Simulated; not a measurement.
**Levels of theory for NaOH (Cmcm)**

All numbers come from a plane-wave code. The values are computed, spin-unpolarised, and not measurements.

The cell is NaOH (Cmcm) from a database of computed structures; cell and atoms were relaxed with r2SCAN+rVV10. It is orthorhombic, Cmcm (No. 63); a = 3.367 Å, b = 10.852 Å, c = 3.356 Å in the conventional setting, 10.22 Å³ an atom. Na has 5 O at 2.28–2.40 Å; H has 1 O at 0.96 Å; O has 1 H at 0.96 Å and 5 Na at 2.28–2.40 Å.

```cif
data_structure
_symmetry_space_group_name_H-M 'Cmcm'
_symmetry_Int_Tables_number 63
_cell_length_a 3.3675
_cell_length_b 10.8519
_cell_length_c 3.3558
_cell_angle_alpha 90.000
_cell_angle_beta 90.000
_cell_angle_gamma 90.000
_cell_volume 122.63
loop_
_atom_site_label
_atom_site_type_symbol
_atom_site_symmetry_multiplicity
_atom_site_Wyckoff_symbol
_atom_site_fract_x
_atom_site_fract_y
_atom_site_fract_z
_atom_site_occupancy
Na1 Na 4 c 0.50000 0.15969 0.75000 1
H1 H 4 c 0.50000 0.45830 0.75000 1
O1 O 4 c 0.00000 0.13039 0.25000 1
```

Relaxed lattice by functional, symmetry kept:
```
  functional  k mesh  a (Å)   b (Å)  c (Å)  volume (Å³/atom)
  PBE-D3(BJ)   8×8×8  3.393  10.831  3.374             10.33
r2SCAN+rVV10   8×8×8  3.367  10.852  3.356             10.22
      PBE-D4   8×8×8  3.418  11.178  3.402             10.83
```

Band edges at fixed r2SCAN+rVV10 geometry:
```
   level  k mesh  gap (eV)    kind  edges  least direct gap (eV)        rough cost
     LDA   8×8×8      2.92  direct      Γ                   2.92    9 core-seconds
     PBE   8×8×8      3.19  direct      Γ                   3.19   11 core-seconds
  r2SCAN   8×8×8      3.79  direct      Γ                   3.79   21 core-seconds
   HSE06   4×4×4      4.91  direct      Γ                   4.91  100 core-seconds
DDH-PBE0   4×4×4      7.40  direct      Γ                   7.40    3 core-minutes
    PBE0   4×4×4      5.65  direct      Γ                   5.65  100 core-seconds
 r2SCAN0   4×4×4      6.02  direct      Γ                   6.02  2.4 core-minutes
```
PBE: smearing of 0.02 eV; the others have fixed occupations.
Wave cutoffs: 420 eV, 500 eV (r2SCAN, r2SCAN0).
Costs come from shared machines and give only the order; PBE's includes the band path. The runs had 4 threads of AMD EPYC 7R43 64-Core Processor (Zen 3) (shared host).

The HSE06 gap is direct at Γ: 4.91 eV.

r2SCAN covers 35 % of the step from PBE to HSE06, while HSE06 needs about 5 times r2SCAN's cost (on a coarser mesh). All these functionals give a gap of the same kind, direct.

r2SCAN (ground state on 6×6×6): The clamped-ion dielectric constant comes out as 2.20, 2.25 and 2.30 along x, y and z. Born charges, averaged over directions: Na +1.01, H +0.27, O -1.28 e. PBE (ground state on 6×6×6): The clamped-ion dielectric constant comes out as 2.33, 2.34 and 2.46 along x, y and z. Born charges, averaged over directions: Na +1.02, H +0.28, O -1.30 e.

The meshes of the hybrids are coarse, so their gaps aren't converged to the digits shown.
